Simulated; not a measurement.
## One structure, 3 elements: TiOs, ZrOs, HfOs

Plane-wave DFT with scalar-relativistic PAW potentials, cutoff 420 eV, Γ-centred meshes chosen by cell and gap, Gaussian smearing with energies taken to zero width. Every cell was relaxed (cell and atoms) in a run of its own, within the symmetry of its start. Functional: PBE.

All members share space group Pm-3m and the same sites; only the element on one set of sites changes (Ti, Zr, Hf). Members needn't be the stable form of their composition. Energies over the elements, where given, are against the elements' standard states in the same functional (H₂, N₂, O₂ and halogens uncorrected, Hg as a solid). The first member:

Space group Pm-3m (No. 221). a = 3.095 Å, b = 3.095 Å, c = 3.095 Å, α = 90.00°, β = 90.00°, γ = 90.00°
```
atom site symmetry x y z
  Ti    1b m-3m  0.5000  0.5000  0.5000
  Os    1a m-3m  0.0000  0.0000  0.0000
```

```csv
compound,V (Å³/atom),a (Å),energy over elements (eV/atom)
TiOs,14.82,3.095,-0.705
HfOs,17.33,3.261,-0.660
```

Problem. Predict the member with Zr.

Solution. V (Å³/atom) 17.68, a (Å) 3.282, energy over elements (eV/atom) -0.547. Interpolating linearly in period between Ti and Hf would give 16.07 Å³/atom (9.1 % too small), with -0.683 eV/atom over the elements. Over the whole series the volume has no steady trend down the group (least for Ti); all are metallic on the mesh; binding against the elements is strongest for Ti. Hf is no larger than Zr here (17.33 against 17.68 Å³/atom), as one expects from the lanthanide contraction and relativistic shrinking of 6s.

Spin-orbit coupling is left out, which matters for the bands of heavy elements.

Time and hardware: 7 timed runs behind this (inputs of 2 atoms) took 5.6 to 91 s of wall time each (median 9.8 s), on 1 to 4 threads of various Arm Neoverse and Intel Xeon processors (where recorded). Launch command of the longest: `dft run input.yaml --threads 1 --pin off --max-ram 2560MiB --backend cpu --events-out ev --progress --plain --runs-dir out`. Some hosts were shared, so the times are rough. The program was a development build.
